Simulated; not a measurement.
# Calculated with an electronic-structure code: CuAgO₂, single run

The command:

```bash
dft run input.yaml --threads 1 --pin off --max-ram 2560MiB --backend cpu --events-out ev --progress --plain --runs-dir out
```

Input:

```yaml
crystal:
  lattice:
    - [5.82140291, 0.0, 0.0]
    - [0.0, 2.7850079, 0.0]
    - [-1.87432759, 0.0, 5.73246963]
  atoms:
    - { symbol: O, position: [0.2969, 0.504, 0.3561] }
    - { symbol: O, position: [0.7031, 0.004, 0.1439] }
    - { symbol: O, position: [0.7031, 0.496, 0.6439] }
    - { symbol: O, position: [0.2969, 0.996, 0.8561] }
    - { symbol: Cu, position: [0.5, 0.0, 0.5] }
    - { symbol: Cu, position: [0.5, 0.5, 0.0] }
    - { symbol: Ag, position: [0.0, 0.0, 0.0] }
    - { symbol: Ag, position: [0.0, 0.5, 0.5] }
kpoints:
  mp_grid: { grid: [3, 6, 3], shift: [0, 0, 0] }
magnetization:
  spin_polarized: true
scf:
  occupations: { method: tetrahedron_uncorrected }
hamiltonian:
  pseudopotentials: { kind: paw }
  xc: r2scan
basis:
  ecutwfc: 500
output:
  forces: true
  stress: true
  eigenvalues: true
```

Origin of the cell: a database entry, scaled a little.

Output (shortened):

```
band count auto-derived: 61 (N_el = 100.0; filled up to band 50; 60 by the electrons, moments and atoms)
Pseudopotentials: kind: paw
Pseudopotential: O, paw, valence charge 6, recommended cutoff 500 eV (meta_gga), O.paw
Pseudopotential: Cu, paw, valence charge 19, recommended cutoff 500 eV (meta_gga), Cu.paw
Pseudopotential: Ag, paw, valence charge 19, recommended cutoff 500 eV (meta_gga), Ag.paw
Functional definition: r2SCAN
  exchange = r2scan_x(k0 = k0, k1 = k1, a1 = a1)
  correlation = r2scan_c
Crystal: 8 atoms, lattice volume = 92.939 Å³
Basis set: ecut = 500 eV, 2341 PW (Γ), exchange–correlation on 180×96×180 points (64 copies of the dense FFT grid, shifted against one another)
Bands: 61, of which v1, the nominal top of the filled ones, is band 50 counted from 1 (49 counted from 0)
[… 12 lines left out …]
Initial density: superposition of atomic densities (chi_scale 0.1, normalization cell, long waves kept (reshape's long-wave potential 0.22 eV rms))
Functional: x = r2scan, c = r2scan; τ floored in thin density (d = 2e-4 eV/Å³)
SCF iter   1: F=—  HF=-30739.618235 eV  Δρ=6.44e-2  dr2=1.33e1  dr2_τ=6.52e-2  dr2_m=0.00e0  M=0.000 μB ∫|m|=0.000 μB
SCF iter   2: F=—  HF=-30738.483648 eV  Δρ=2.59e-2  dr2=2.12e0  dr2_τ=3.28e-2  dr2_m=0.00e0  M=0.000 μB ∫|m|=0.000 μB  defer=128
SCF iter   3: F=—  HF=-30738.230018 eV  Δρ=2.34e-2  dr2=1.84e0  dr2_τ=1.17e-2  dr2_m=0.00e0  M=0.000 μB ∫|m|=0.000 μB  defer=125
SCF iter   4: F=—  HF=-30735.552880 eV  Δρ=8.35e-2  dr2=3.20e0  dr2_τ=1.29e-1  dr2_m=3.56e0  M=4.000 μB ∫|m|=4.000 μB  defer=125
SCF iter   5: F=—  HF=-30737.426351 eV  Δρ=3.34e-2  dr2=8.57e-1  dr2_τ=3.27e-2  dr2_m=5.75e-1  M=1.768 μB ∫|m|=2.028 μB  defer=95
SCF iter   6: F=—  HF=-30737.588397 eV  Δρ=4.12e-2  dr2=4.65e-1  dr2_τ=2.11e-2  dr2_m=9.76e-1  M=0.663 μB ∫|m|=1.060 μB  defer=174
SCF iter   7: F=—  HF=-30737.912026 eV  Δρ=3.14e-2  dr2=3.13e-1  dr2_τ=9.22e-3  dr2_m=4.79e-1  M=0.362 μB ∫|m|=0.714 μB  defer=182
SCF iter   8: F=—  HF=-30738.243193 eV  Δρ=2.77e-2  dr2=9.66e-1  dr2_τ=8.01e-3  dr2_m=1.20e-1  M=0.000 μB ∫|m|=0.358 μB  defer=180
SCF iter   9: F=—  HF=-30738.141682 eV  Δρ=4.01e-3  dr2=4.59e-3  dr2_τ=1.17e-3  dr2_m=7.11e-3  M=0.000 μB ∫|m|=0.138 μB  defer=195
SCF iter  10: F=—  HF=-30738.144367 eV  Δρ=2.57e-3  dr2=7.58e-3  dr2_τ=5.15e-5  dr2_m=1.33e-3  M=0.000 μB ∫|m|=0.098 μB  defer=195
SCF iter  11: F=—  HF=-30738.144396 eV  Δρ=1.24e-3  dr2=6.70e-4  dr2_τ=9.55e-6  dr2_m=5.19e-4  M=0.000 μB ∫|m|=0.058 μB  defer=195
SCF iter  12: F=—  HF=-30738.144765 eV  Δρ=1.05e-3  dr2=1.08e-3  dr2_τ=7.69e-6  dr2_m=2.03e-4  M=0.000 μB ∫|m|=0.031 μB  defer=195
SCF iter  13: F=—  HF=-30738.144772 eV  Δρ=1.02e-4  dr2=2.38e-5  dr2_τ=5.73e-7  dr2_m=0.00e0  M=0.000 μB ∫|m|=0.000 μB  defer=40
SCF iter  14: F=—  HF=-30738.144765 eV  Δρ=7.17e-5  dr2=1.26e-5  dr2_τ=4.99e-7  dr2_m=0.00e0  M=0.000 μB ∫|m|=0.000 μB  defer=123
SCF iter  15: F=—  HF=-30738.144764 eV  Δρ=6.41e-5  dr2=1.07e-5  dr2_τ=8.36e-8  dr2_m=0.00e0  M=0.000 μB ∫|m|=0.000 μB  defer=123
SCF iter  16: F=—  HF=-30738.144763 eV  Δρ=2.20e-5  dr2=1.57e-6  dr2_τ=1.46e-8  dr2_m=0.00e0  M=0.000 μB ∫|m|=0.000 μB  defer=123
SCF iter  17: F=—  HF=-30738.144763 eV  Δρ=1.36e-5  dr2=5.70e-7  dr2_τ=1.64e-9  dr2_m=0.00e0  M=0.000 μB ∫|m|=0.000 μB  defer=123
SCF iter  18: F=—  HF=-30738.144762 eV  Δρ=6.11e-6  dr2=1.17e-7  dr2_τ=3.24e-10  dr2_m=0.00e0  M=0.000 μB ∫|m|=0.000 μB  defer=123
SCF iter  19: F=-30738.144762 eV  HF=-30738.144762 eV  Δρ=3.97e-7  dr2=6.05e-10  dr2_τ=1.08e-11  dr2_m=0.00e0  M=0.000 μB ∫|m|=0.000 μB
SCF 1 converged in 19 iterations: F = -30738.144762 eV  dr2 = 6.05e-10
SCF converged after 19 iterations
Magnetization: 0.0000 μB (50.0000 up, 50.0000 down)
Absolute magnetization: 0.0000 μB (∫|ρ↑−ρ↓|)
Spin contamination: 0.0000 ħ² per cell (⟨S²⟩ above its minimum at these occupations)
Per-site moments (μB) at R_I (Å): [(0.0, 0.763012), (0.0, 0.763012), (0.0, 0.763012), (0.0, 0.763012), (0.0, 0.763012), (0.0, 0.763012), (0.0, 0.891702), (0.0, 0.891702)]
Free energy (F): -30738.144762 eV
Harris-Foulkes:  -30738.144762 eV  (|F-HF|=5.57e-10)
Internal energy: -30738.144762 eV  (E = F + TS)
E sigma→0 (E₀):  -30738.144762 eV
Fermi energy:    11.825840 eV
--- Per-component energies (eV) ---
  E_band       = -1576.945325
  E_kinetic    = 2347.256507
  E_local      = -15593.606787  (includes V_loc(G=0)·N_el)
  E_nonlocal   = 1131.107430
  E_hartree    = 6797.082111
  E_xc         = -814.032517
  E_vxc        = -1190.686959  (∫ρ·V_xc dr)
  E_paw        = -11821.593387  (= ΣΔE_a)
  E_vpaw       = -1946.831975  (= ΣTr[D̂ρ^β])
  E_aug_tail   = 0.004363  (compensation charges beyond the density's cutoff)
  E_vtau       = 81.645872  (kinetic-family band-sum trace: ∫τ·v_τ [+ j·A + Jᵃ·Aᵃ] dr)
  E_ewald      = -12782.613883
  E_core_change = -1.748601  (= ΣΔE_core)
  E_smearing   = -0.000000  (= −TS)
  Σ components = -30738.144762   (vs F -30738.144762, Δ=0.00e0)
--- Forces (eV/Å), atoms counted from 1 ---
  atom   1  O      0.047002    -0.129614     0.085700
  atom   2  O     -0.047002    -0.129614    -0.085700
  atom   3  O     -0.047002     0.129614    -0.085700
  atom   4  O      0.047002     0.129614     0.085700
  atom   5  Cu     0.000000     0.000000     0.000000
  atom   6  Cu     0.000000     0.000000    -0.000000
  atom   7  Ag     0.000000     0.000000     0.000000
  atom   8  Ag     0.000000     0.000000     0.000000
  max |Σ_I F_I| component: 2.78e-17 eV/Å
--- Stress (GPa, compression-positive) ---
        1.615219      -0.000000      -0.389921
       -0.000000       0.822966      -0.000000
       -0.389895      -0.000000       1.327888
  P = ⅓ Tr σ = 1.2554 GPa (12.554 kbar)
```

Caveats: spin is on but no moment was typed.

Time: 29 s on 1 thread of Intel(R) Xeon(R) Platinum 8488C (Sapphire Rapids), with other jobs on the host, peak memory 0.77 GiB, from the program's own first density.
